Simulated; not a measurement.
## NaCl: what changed settings do

All trials start from this input:

```yaml
crystal:
  lattice:
    - [3.50219, 0.0, 0.0]
    - [0.0, 3.50219, 0.0]
    - [0.0, 0.0, 3.50219]
  atoms:
    - { symbol: Na, position: [0.0, 0.0, 0.0] }
    - { symbol: Cl, position: [0.5, 0.5, 0.5] }
basis:
  ecutwfc: 420
kpoints:
  mp_grid: { grid: [4, 4, 4] }
hamiltonian:
  xc: pbe
scf:
  occupations: { method: gaussian, width: 0.1 }
output:
  forces: true
  stress: true
  eigenvalues: true
```

Command:

```bash
dft run input.yaml --threads 1 --pin off --max-ram 1331MiB --backend cpu --events-out ev --progress --plain --runs-dir out
```

The run converges in 7 SCF iterations on 10 irreducible k-points: pressure 0.21 GPa, gap on the sampled k-points 3.97 eV.

Settings here are deliberately varied, not converged. Each trial's input is given as a difference from the reference's; energies are extrapolated to zero smearing where there is one, and pressure is positive in compression. Charged cells sit in a uniform background, and their pressures hang on that convention.

Trial 1:

```diff
 kpoints:
-  mp_grid: { grid: [4, 4, 4] }
+  mp_grid: { grid: [2, 2, 2], shift: [0, 0, 0.5] }
 scf:
+  convergence: { dr2_threshold: "1e-9 eV" }
```

The run converges in 9 SCF iterations on 3 irreducible k-points: energy 76.8 meV per atom above the reference, pressure 1.43 GPa, gap on the sampled k-points 5.42 eV. It warns that the SCF threshold is loose for the stress; that the mesh lowers the symmetry.

Trial 2 (volume scaled):

```diff
 crystal:
   lattice:
-    - [3.50219, 0.0, 0.0]
-    - [0.0, 3.50219, 0.0]
-    - [0.0, 0.0, 3.50219]
+    - [3.3611698454, 0.0, 0.0]
+    - [0.0, 3.3611698454, 0.0]
+    - [0.0, 0.0, 3.3611698454]
 basis:
-  ecutwfc: 420
+  ecutwfc: 290
```

The run converges in 6 SCF iterations on 10 irreducible k-points: energy 78.4 meV per atom above the reference, pressure 4.52 GPa, gap on the sampled k-points 4.42 eV. It warns that the cutoff lies under the recommended one, 420 eV for these potentials.

Trial 3:

```diff
 kpoints:
-  mp_grid: { grid: [4, 4, 4] }
+  mp_grid: { grid: [2, 2, 2] }
 hamiltonian:
-  xc: pbe
+  xc: blyp
 scf:
+  mixing: { algorithm: broyden, beta: 0.21 }
+  initial_density: { chi_scale: 0, normalization: atom }
+  eigensolver: { real_solve: false }
+  max_iter: 2
+  convergence: { accept_max_iter: true }
+magnetization:
+  spin_polarized: true
+  initial_magnetization: 5.0
+  spin_locking: { lock_magnetization: hard }
```

It warns that the printed bands weren't solved further after the SCF; that the SCF threshold is loose for the stress. The run stops unconverged after 2 SCF iterations (the limit was accepted, so it prints numbers of an unconverged density).

Next try, with these keys changed back:

```diff
 scf:
-  max_iter: 2
-  convergence: { accept_max_iter: true }
+  max_iter: 100
```

The run converges in 12 SCF iterations on 4 irreducible k-points: pressure 21.37 GPa, cell moment 5.00 μB. It warns that the state wasn't tested for a lower one; that the SCF threshold is loose for the stress.

Trial 4 (strained):

```diff
 crystal:
   lattice:
-    - [3.50219, 0.0, 0.0]
-    - [0.0, 3.50219, 0.0]
-    - [0.0, 0.0, 3.50219]
+    - [3.405528804, 0.0063188646, -0.0186001283]
+    - [0.0063188646, 3.286009085, 0.0944603201]
+    - [-0.0186001283, 0.0944603201, 3.4384990537]
 hamiltonian:
+  hubbard: { sites: [{ species: Cl, l: p, u_eff: 1.3 }] }
 scf:
+  self_checks: high
```

The run converges in 7 SCF iterations on 36 irreducible k-points: pressure 4.06 GPa, gap on the sampled k-points 4.71 eV. Under a U the state reached may not be the lowest.

Trial 5 (volume scaled):

```diff
 crystal:
   lattice:
-    - [3.50219, 0.0, 0.0]
-    - [0.0, 3.50219, 0.0]
-    - [0.0, 0.0, 3.50219]
+    - [3.1847766748, 0.0, 0.0]
+    - [0.0, 3.1847766748, 0.0]
+    - [0.0, 0.0, 3.1847766748]
+  symmetry: { detect: false }
 basis:
-  ecutwfc: 420
+  ecutwfc: 260
 kpoints:
-  mp_grid: { grid: [4, 4, 4] }
+  mp_grid: { grid: [5, 2, 5] }
 scf:
+  max_iter: 300
```

The run converges in 6 SCF iterations on 26 irreducible k-points: energy 480 meV per atom above the reference, pressure 17.14 GPa, gap on the sampled k-points 5.16 eV. It warns that the cutoff lies under the recommended one, 420 eV for these potentials.

Trial 6:

```diff
+total_charge: 2
 basis:
-  ecutwfc: 420
+  ecutwfc: 380
 kpoints:
+  band_path: { path: [[0, 0, 0], [0.5, 0, 0], [0.5, 0.5, 0.5]], npoints: 8 }
 hamiltonian:
+  pseudopotentials: { kind: nc }
 scf:
-  occupations: { method: gaussian, width: 0.1 }
+  occupations: { method: tetrahedron_uncorrected }
```

The run converges in 8 SCF iterations on 10 irreducible k-points: pressure 11.91 GPa (with the neutralising background of the charged cell) (unreliable at so low a cutoff), no gap. It warns that the printed bands weren't solved further after the SCF; that the cutoff lies under the recommended one, 1197 eV for these potentials.

Trial 7 (atoms moved):

```diff
 crystal:
   atoms:
-    - { symbol: Na, position: [0.0, 0.0, 0.0] }
-    - { symbol: Cl, position: [0.5, 0.5, 0.5] }
+    - { symbol: Na, position: [-0.0006567029, 0.072749843, 0.0449930609] }
+    - { symbol: Cl, position: [0.4687340068, 0.4558623808, 0.5585597983] }
 basis:
-  ecutwfc: 420
+  ecutwfc: 180
 kpoints:
-  mp_grid: { grid: [4, 4, 4] }
+  mp_grid: { grid: [1, 1, 1] }
 hamiltonian:
-  xc: pbe
+  xc: blyp
 scf:
+  convergence: { dr2_threshold: "1e-9 eV" }
+md:
+  timestep: 3.0
+  n_steps: 4
+  ensemble: nvt_nose_hoover
+  temperature: 100
+  initial_velocities: maxwell_boltzmann
+  seed: 38
```

The trajectory runs its 4 steps, with temperatures 100, 104, 108, 114, 120 K; at its end: pressure 26.73 GPa (unreliable at so low a cutoff), largest force 0.108 eV/Å (unreliable too), gap on the sampled k-points 3.63 eV. It warns that the cutoff lies under the recommended one, 420 eV for these potentials; that the SCF threshold is loose for the stress. Forces of BLYP on these PAW sets can be off by 10 %.

Run times: 9 timed runs behind this (inputs of 2 atoms; 1 unconverged or failed) lasted 1.1 to 5.4 s of wall time each (median 2.2 s), on one thread (processor not recorded). Of these: PBE single point (5 runs), 1.1 to 2.2 s each; BLYP single point, 3.7 s; BLYP dynamics run, 5.2 s; PBE+U single point, 5.4 s. This isn't a like-for-like benchmark. The program was a development build.
